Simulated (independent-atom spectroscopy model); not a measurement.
# Photon attenuation of CsSb

Material: CsSb, density 4.581 g/cm³ (from a cell in the Crystallography Open Database). Calculated by the mixture rule from the Elam, Ravel and Sieber tables (narrow beam).

| hν (keV) | μ/ρ (cm²/g) | half-value layer (mm) | photo (%) | coherent (%) | incoherent (%) |
| --- | --- | --- | --- | --- | --- |
| 1.73 | 2816 | 0.000537 | 99.7 | 0.3 | 0.0 |
| 12 | 100.3 | 0.0151 | 97.6 | 2.3 | 0.1 |
| 17.48 | 36.69 | 0.0412 | 95.6 | 4.2 | 0.2 |
| 40 | 22.11 | 0.0684 | 97.3 | 2.2 | 0.5 |
| 140.5 | 0.8202 | 1.84 | 80.1 | 7.2 | 12.7 |
| 150 | 0.7003 | 2.16 | 77.8 | 7.4 | 14.7 |
| 511 | 0.09503 | 15.9 | 20.0 | 5.4 | 74.6 |
| 585 | 0.08468 | 17.9 | 16.1 | 4.7 | 79.2 |
| 661.7 | 0.07695 | 19.7 | 13.2 | 4.0 | 82.7 |
